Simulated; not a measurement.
## Calculated quadrupolar parameters for NbBr3O

The cell is a computed structure from the Materials Project (it need not be an observed phase), taken as it stands.

Space group P-42_1m (No. 113); a = 11.8754, c = 3.9384 Å.

| site | Wyckoff | site symmetry | x | y | z |
| --- | --- | --- | --- | --- | --- |
| Nb | 4e | ..m | 0.1240 | 0.3760 | 0.2022 |
| Br5 | 4e | ..m | 0.6034 | 0.8966 | 0.7395 |
| Br8 | 8f | 1 | 0.8285 | 0.1029 | 0.7471 |
| O | 4e | ..m | 0.8855 | 0.6145 | 0.7442 |

One atom of each set is listed.

The numbers come from a DFT calculation (PBE, plane waves and PAW, scalar-relativistic, 420 eV cutoff, Γ-centred 2×2×6 k-points, Fermi–Dirac smearing 0.02 eV).

Conventions: |V_zz| ≥ |V_yy| ≥ |V_xx|, η = (V_xx − V_yy)/V_zz, C_Q = eQV_zz/h.

⁹³Nb: I = 9/2, Q = -320.0 mb; ⁸¹Br: I = 3/2, Q = 257.9 mb; O-17: I = 5/2, Q = -25.58 mb. Q values from Pyykkö, Mol. Phys. 116, 1328 (2018).

**Question.** Give the quadrupolar parameters of the distinct sites.

**Answer.** 

| site | atoms | first shell | V_zz (10²¹ V/m²) | η | C_Q (MHz) |
| --- | --- | --- | --- | --- | --- |
| Nb | 4 | 2 O at 1.81–2.14 Å, 4 Br at 2.45–2.72 Å | -18.88 | 0.23 | 146 |
| Br5 | 4 | 2 Nb at 2.72 Å, angle 100° | -26.0 | 0.29 | -162 |
| Br8 | 8 | 1 Nb at 2.45 Å | 16.69 | 0.92 | 104 |
| O | 4 | 2 Nb at 1.81–2.14 Å, angle 171° | -1.48 | 0.42 | 0.914 |

At Nb V_zz points along its shortest bond, to O (within 2°). At Br5 V_zz stands upright on the plane of its two bonds (within 4°).

The largest force is 0.4 eV/Å, so the atoms aren't at the calculated equilibrium and relaxing them would move these values. Without spin–orbit coupling (the program notes it for Nb) the gradients can shift by some per cent, and by up to a factor of two, as the program warns.

Time and hardware: the run behind this (20 atoms in its input) took 78 s of wall time on one thread of Arm Neoverse V2. Command: `dft run input.yaml --threads 1 --pin off --max-ram 2560MiB --backend cpu --events-out ev --progress --plain --runs-dir out`. The host was shared, and the program was a development build.
